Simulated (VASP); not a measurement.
**ZnS in VASP: relaxing the cell with several functionals**

Cell and atoms of ZnS in the zincblende structure are relaxed with r2SCAN, PBEsol and LDA. The results are then set beside those of the unnamed code from the same starts.

The runs shown are made with VASP 6.6.1. PAW datasets, plane waves, zero pressure. The values are computed, spin-unpolarised, and not measurements.

**The experiment to reproduce.**

X-ray diffraction on polycrystalline, (111)-oriented films evaporated onto glass gives an average cubic lattice constant of $0.5407$ nm [2]. Zn K-edge EXAFS on a commercial powder gives a first-shell Zn–S distance of $2.34$ Å [6], which matches the bond length implied by that lattice constant.

Two optical gaps come from Tauc plots of thin films: $3.75$ eV at room temperature for a film made by decomposing a spin-coated xanthate at 250 °C, which its source regards as the expected bulk value [3], and $3.54$ eV for the evaporated films [2]. The usual room-temperature gap is about $3.7$ eV, so the second is somewhat low.

At the Zn K edge, a ground natural sphalerite has its first-derivative edge energy at $9662.0$ eV, with the Zn foil set to 9659 eV [4]. An Fe-bearing natural crystal with ZnO and ZnCO$_3$ inclusions shows features at $9662.6$ and $9665.2$ eV, assigned mainly to ZnS by comparison with reference spectra [5]. Their separation, $2.6$ eV, is less sensitive to the energy calibration than the absolute positions, but the upper feature shifts to higher energy at some spots of the crystal.

Photoemission gives a Zn $2p_{3/2}$ binding energy of $1022.2$ eV and a $2p$ spin–orbit splitting of $23.2$ eV [3]. Cd lines are reported alongside them, so both values may belong to a mixed Cd–Zn sulfide film.

The most doubtful value is the formation enthalpy at 298 K, $-190.7 \pm 0.8$ kJ/mol, from dissolution calorimetry on bulk pieces [1]. The reference value listed in the same source is $-207 \pm 4$ kJ/mol, a discrepancy far beyond the quoted uncertainties.

Sources

[1] "Observation of Negative Surface and Interface Energies of Quantum Dots" (2022, arXiv:2210.16616)
[2] "Effect of the Source toSubstrate Distance on Structural, Optoelectronic, and Thermoelectric Properties of Zinc Sulfide Thin Films" (2024, arXiv:2404.02404)
[3] "The deposition of thin films of cadmium zinc sulfide Cd1−xZnxS at 250 °C from spin-coated xanthato complexes: a potential route to window layers for photovoltaic cells" (2017, doi:10.1007/s10853-017-1872-1)
[4] "Zinc K-edge XANES spectroscopy of mineral and organic standards" (2019, doi:10.1107/S160057751900540X)
[5] "Combined micro X-ray absorption and fluorescence spectroscopy to map phases of complex systems: the case of sphalerite" (2019, doi:10.1038/s41598-019-55347-9)
[6] "The Critical Role of Thioacetamide Concentration in the Formation of ZnO/ZnS Heterostructures by Sol-Gel Process" (2018, doi:10.3390/nano8020055)

The values used for the comparison:

“Photocatalytic Degradation of Rhodamine B Dye and Hydrogen Evolution by Hydrothermally Synthesized NaBH4—Spiked ZnS Nanostructures”, 2022, pmc:9046778 quotes, for a bulk crystal of ZnS: lattice constant a 5.409 Å.

How close the calculation comes is told below.

### 1 Starting point

The cell comes from an earlier relaxation with PBE in another program.

The symmetry is F-43m (No. 216, cubic); conventional cell a = 5.444 Å, 20.16 Å³ an atom. Zn has 4 S at 2.36 Å; S has 4 Zn at 2.36 Å.

As a file:

Space group F-43m (No. 216). a = 5.444 Å, b = 5.444 Å, c = 5.444 Å, α = 90.00°, β = 90.00°, γ = 90.00°
```tsv
atom	site	symmetry	x	y	z
Zn	4a	-43m	0.0000	0.0000	0.0000
S	4d	-43m	0.2500	0.2500	0.7500
```

### 2 Relaxation with r2SCAN

Contents of INCAR:

```
ENCUT = 600.000000
SIGMA = 0.020000
EDIFF = 1.00e-07
EDIFFG = -5.00e-03
ALGO = Normal
METAGGA = R2SCAN
PREC = Accurate
IBRION = 2
ISIF = 3
ISMEAR = -1
NBANDS = 16
NELM = 120
NSW = 40
LASPH = .TRUE.
LCHARG = .FALSE.
LWAVE = .FALSE.
LREAL = .FALSE.
```

Contents of KPOINTS:

```
KPOINTS created by Atomic Simulation Environment
0
Gamma
8 8 8
0 0 0
```

Contents of POSCAR:

```
Zn S
 1.0000000000000000
    -0.0000000000000000    2.7217598838326502    2.7217598838326502
     2.7217598838326502    0.0000000000000000    2.7217598838326502
     2.7217598838326502    2.7217598838326502    0.0000000000000000
 Zn  S
   1   1
Cartesian
  0.0000000000000000  0.0000000000000000  0.0000000000000000
  1.3608799419163251  1.3608799419163251  1.3608799419163251
```

The run uses the recommended PBE PAW datasets (18 valence electrons a neutral cell).

OSZICAR:

```text
N       E                     dE             d eps       ncg     rms          rms(c)
DAV:   1     0.816027237214E+02    0.81603E+02   -0.99804E+03   928   0.154E+03
DAV:   2    -0.153068351737E+02   -0.96910E+02   -0.90280E+02  1064   0.286E+02
DAV:   3    -0.218737370466E+02   -0.65669E+01   -0.65375E+01  1120   0.706E+01
DAV:   4    -0.219437651019E+02   -0.70028E-01   -0.70011E-01  1152   0.750E+00
DAV:   5    -0.219445015342E+02   -0.73643E-03   -0.73642E-03  1144   0.729E-01    0.682E+00
DAV:   6    -0.188701167992E+02    0.30744E+01   -0.14624E+00  1000   0.372E+01    0.616E+00
DAV:   7    -0.188409500327E+02    0.29167E-01   -0.41640E-01  1128   0.103E+01    0.359E+00
DAV:   8    -0.188573061131E+02   -0.16356E-01   -0.31762E-02  1208   0.171E+00    0.116E+00
DAV:   9    -0.188591694439E+02   -0.18633E-02   -0.30526E-03  1152   0.122E+00    0.991E-02
DAV:  10    -0.188593086090E+02   -0.13917E-03   -0.84544E-04  1152   0.306E-01    0.732E-02
DAV:  11    -0.188593487245E+02   -0.40116E-04   -0.20181E-04  1168   0.345E-01    0.298E-02
DAV:  12    -0.188593534309E+02   -0.47064E-05   -0.61036E-05  1112   0.189E-01    0.913E-03
DAV:  13    -0.188593570027E+02   -0.35718E-05   -0.62822E-06  1208   0.508E-02    0.416E-03
DAV:  14    -0.188593595342E+02   -0.25315E-05   -0.14596E-06  1000   0.991E-03    0.127E-03
DAV:  15    -0.188593598450E+02   -0.31078E-06   -0.20156E-08   544   0.193E-03    0.109E-03
DAV:  16    -0.188593601797E+02   -0.33468E-06   -0.71290E-09   528   0.105E-03    0.115E-04
DAV:  17    -0.188593602194E+02   -0.39674E-07   -0.18810E-09   544   0.395E-04
   1 F= -.18859360E+02 E0= -.18859360E+02  d E =-.188594E+02
       N       E                     dE             d eps       ncg     rms          rms(c)
DAV:   1    -0.191701412801E+02   -0.31078E+00   -0.32063E+00  1176   0.368E+01    0.406E+00
DAV:   2    -0.189049386345E+02    0.26520E+00   -0.78702E-01  1136   0.298E+01    0.159E+00
DAV:   3    -0.188772925704E+02    0.27646E-01   -0.30711E-02  1192   0.251E+00    0.731E-01
DAV:   4    -0.188684024657E+02    0.88901E-02   -0.73356E-03  1224   0.127E+00    0.401E-01
DAV:   5    -0.188677911287E+02    0.61134E-03   -0.98153E-04  1336   0.367E-01    0.187E-01
DAV:   6    -0.188674937256E+02    0.29740E-03   -0.27427E-04  1472   0.272E-01    0.330E-02
DAV:   7    -0.188675001949E+02   -0.64693E-05   -0.62384E-05   960   0.709E-02    0.161E-02
DAV:   8    -0.188675028192E+02   -0.26243E-05   -0.34897E-06  1248   0.176E-02    0.327E-03
DAV:   9    -0.188675038271E+02   -0.10078E-05   -0.10237E-07   744   0.273E-03    0.102E-03
DAV:  10    -0.188675045751E+02   -0.74801E-06   -0.19585E-08   544   0.313E-03    0.732E-04
DAV:  11    -0.188675043858E+02    0.18928E-06   -0.54559E-09   520   0.158E-03    0.236E-04
DAV:  12    -0.188675044205E+02   -0.34744E-07   -0.84111E-10   504   0.271E-04
   2 F= -.18867504E+02 E0= -.18867504E+02  d E =-.814420E-02
       N       E                     dE             d eps       ncg     rms          rms(c)
DAV:   1    -0.188841616733E+02   -0.16657E-01   -0.17465E-01  1144   0.909E+00    0.910E-01
DAV:   2    -0.188702454702E+02    0.13916E-01   -0.35512E-02  1136   0.532E+00    0.370E-01
DAV:   3    -0.188687737451E+02    0.14717E-02   -0.13256E-03  1072   0.331E-01    0.170E-01
DAV:   4    -0.188683700927E+02    0.40365E-03   -0.19735E-04  1296   0.156E-01    0.789E-02
DAV:   5    -0.188683723266E+02   -0.22339E-05   -0.72028E-05  1376   0.120E-01    0.143E-02
DAV:   6    -0.188683729973E+02   -0.67064E-06   -0.21342E-05  1088   0.433E-02    0.727E-03
DAV:   7    -0.188683717220E+02    0.12753E-05   -0.57243E-07  1248   0.146E-02    0.324E-03
DAV:   8    -0.188683715016E+02    0.22043E-06   -0.15502E-07   792   0.417E-03    0.634E-04
DAV:   9    -0.188683715290E+02   -0.27487E-07   -0.11289E-08   528   0.204E-03
   3 F= -.18868372E+02 E0= -.18868372E+02  d E =-.901131E-02
       N       E                     dE             d eps       ncg     rms          rms(c)
DAV:   1    -0.188686451570E+02   -0.27366E-03   -0.28969E-03  1152   0.116E+00    0.118E-01
DAV:   2    -0.188683790932E+02    0.26606E-03   -0.60539E-04  1136   0.720E-01    0.476E-02
DAV:   3    -0.188683592431E+02    0.19850E-04   -0.21866E-05  1072   0.412E-02    0.218E-02
DAV:   4    -0.188683564721E+02    0.27711E-05   -0.32380E-06  1248   0.233E-02    0.104E-02
DAV:   5    -0.188683598621E+02   -0.33900E-05   -0.12423E-06  1384   0.150E-02    0.203E-03
DAV:   6    -0.188683603290E+02   -0.46696E-06   -0.29128E-07   928   0.470E-03    0.941E-04
DAV:   7    -0.188683602046E+02    0.12442E-06   -0.73497E-09   504   0.116E-03    0.279E-04
DAV:   8    -0.188683601366E+02    0.67991E-07   -0.36308E-09   480   0.661E-04
   4 F= -.18868360E+02 E0= -.18868360E+02  d E =-.899992E-02
```

From OUTCAR:

```text
k-points           NKPTS =     29   k-points in BZ     NKDIM =     29   number of bands    NBANDS=     16

   NELECT =      18.0000    total number of electrons

   dimension x,y,z NGX =    32 NGY =   32 NGZ =   32
   dimension x,y,z NGXF=    64 NGYF=   64 NGZF=   64

  energy-cutoff  :      600.00
  volume of cell :       39.14
      direct lattice vectors                 reciprocal lattice vectors
     0.000000000  2.694808051  2.694808051    -0.185541972  0.185541972  0.185541972
     2.694808051  0.000000000  2.694808051     0.185541972 -0.185541972  0.185541972
     2.694808051  2.694808051  0.000000000     0.185541972  0.185541972 -0.185541972

 k-points in reciprocal lattice and weights: KPOINTS created by Atomic Simulation Env
   0.00000000  0.00000000  0.00000000       0.002
   0.12500000  0.00000000  0.00000000       0.016
   0.25000000  0.00000000  0.00000000       0.016
   0.37500000  0.00000000  0.00000000       0.016
   0.50000000  0.00000000  0.00000000       0.008
   0.12500000  0.12500000  0.00000000       0.012
   0.25000000  0.12500000  0.00000000       0.047
   0.37500000  0.12500000  0.00000000       0.047
[... 21 more k-points ...]

 E-fermi :   2.2908

 k-point     1 :       0.0000    0.0000    0.0000
  band No.  band energies     occupation
      1     -11.8268      2.00000
      2      -4.6268      2.00000
      3      -4.6267      2.00000
      4      -4.6267      2.00000
      5      -4.0701      2.00000
      6      -4.0701      2.00000
      7       1.9058      2.00000
      8       1.9058      2.00000
      9       1.9058      2.00000
     10       4.6186      0.00000
     11       8.8025      0.00000
     12       8.8026      0.00000
     13       8.8026      0.00000
     14      14.2188      0.00000
     15      14.2188      0.00000
     16      14.4946      0.00000

 k-point     2 :       0.1250    0.0000    0.0000
  band No.  band energies     occupation
      1     -11.7057      2.00000
      2      -4.6236      2.00000
      3      -4.6042      2.00000
      4      -4.6042      2.00000
      5      -4.0717      2.00000
      6      -4.0717      2.00000
      7       0.8141      2.00000
      8       1.7536      2.00000
      9       1.7537      2.00000
     10       5.4085      0.00000
     11       8.7069      0.00000
     12       9.0676      0.00000
     13       9.0677      0.00000
     14      13.6051      0.00000
     15      13.6051      0.00000
     16      15.2944      0.00000

 k-point     3 :       0.2500    0.0000    0.0000
  band No.  band energies     occupation
      1     -11.3897      2.00000
      2      -4.5699      2.00000
      3      -4.5542      2.00000
      4      -4.5541      2.00000
      5      -4.0686      2.00000
      6      -4.0685      2.00000
      7      -0.9631      2.00000
      8       1.4207      2.00000
      9       1.4208      2.00000
     10       5.9405      0.00000
     11       9.3939      0.00000
     12       9.4391      0.00000
     13       9.4392      0.00000
     14      13.4151      0.00000
     15      13.4151      0.00000
     16      14.7237      0.00000

 k-point     4 :       0.3750    0.0000    0.0000
  band No.  band energies     occupation
      1     -11.0312      2.00000
      2      -4.5132      2.00000
      3      -4.5131      2.00000
      4      -4.3382      2.00000
      5      -4.0520      2.00000
      6      -4.0519      2.00000
      7      -2.5545      2.00000
      8       1.1226      2.00000
      9       1.1226      2.00000
     10       5.8278      0.00000
     11       9.3932      0.00000
     12       9.3932      0.00000
     13      10.7647      0.00000
     14      14.3967      0.00000
     15      14.6069      0.00000
     16      14.6069      0.00000

[... the tables of k-points 5 to 29 left out ...]

  Total       -0.0010260     -0.0010260     -0.0010260      0.0000000      0.0000000      0.0000000
  in kB       -0.0419979     -0.0419979     -0.0419979      0.0000000      0.0000000      0.0000000
  external PRESSURE =      -0.0419979 kB  Pullay stress =       0.0000000 kB

 POSITION                                       TOTAL-FORCE (eV/Angst)
 -----------------------------------------------------------------------------------
      0.00000      0.00000      0.00000         0.000000      0.000000      0.000000
      1.34740      1.34740      1.34740        -0.000000     -0.000000     -0.000000
 -----------------------------------------------------------------------------------
    total drift:                                0.000026      0.000026      0.000026

  FREE ENERGIE OF THE ION-ELECTRON SYSTEM (eV)
  ---------------------------------------------------
  free  energy   TOTEN  =       -18.8683601366 eV

  energy  without entropy=      -18.8683601366  energy(sigma->0) =      -18.86836014
```

CONTCAR

```
Zn S
   1.00000000000000
     0.0000000000000000    2.6948080510084003    2.6948080510084003
     2.6948080510084003    0.0000000000000000    2.6948080510084003
     2.6948080510084003    2.6948080510084003    0.0000000000000000
  Zn              S
     1     1
Direct
     0.0000000000000000    0.0000000000000000    0.0000000000000000
     0.2500000000000000    0.2500000000000000    0.2500000000000000

  0.00000000E+00  0.00000000E+00  0.00000000E+00
  0.00000000E+00  0.00000000E+00  0.00000000E+00
```

```
                       before   after   change
                a (Å)   5.444   5.390  -0.99 %
     volume (Å³/atom)  20.163  19.570  -2.94 %
shortest distance (Å)   2.357   2.334  -0.99 %
          space group   F-43m   F-43m     same
```

[end of part 1 of 2]
